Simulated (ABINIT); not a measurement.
**CaSi2 in ABINIT: convergence with tolvrs**

Crystal: CaSi2.

```
CELL_PARAMETERS angstrom
3.85000 0.00000 0.00000
-1.92500 3.33420 0.00000
0.00000 0.00000 5.20000
ATOMIC_POSITIONS crystal
Ca 0.99296 0.99905 0.99563
Si 0.67185 0.35331 0.60128
Si 0.33865 0.66323 0.39465
```

The cell isn't the ideal one: atoms moved at random, drawn with an rms of 0.05 Å.

```yaml
Program: ABINIT 10.8.3 (patched build)
Task: single point
Functional: LDA
Potentials_or_basis: PseudoDojo NC SR LDA v0.4.1 standard
Cutoff: 980 eV
k_mesh: 6 × 6 × 4
Occupations: gaussian, width 0.1 eV
Spin: no spin polarisation
```

These are the settings of the first run; the series varies tolvrs, with any setting tied to it.

Hardware: 1 thread of Arm Neoverse V2, on a shared host.

| tolvrs | energy less the tightest run, at zero smearing (meV/atom) | SCF cycles | CPU time (s) | peak memory (GiB) |
| --- | --- | --- | --- | --- |
| 0.01 | 0.00 | 5 | 76 | 0.13 |
| 0.001 | 0.00 | 5 | 75 | 0.14 |
| 0.0001 | 0.00 | 6 | 86 | 0.14 |
| 1e-05 | 0.00 | 7 | 96 | 0.13 |
| 1e-06 | 0.00 | 7 | 96 | 0.13 |
| 1e-08 | 0.00 | 10 | 130 | 0.13 |
| 1e-10 | 0.00 | 12 | 150 | 0.13 |
| 1e-13 | 0.00 | 15 | 180 | 0.13 |

Against the tightest run, the energy stays within 1 meV/atom from 0.01 on. The tightest run that finished is the yardstick and may itself not be fully converged.
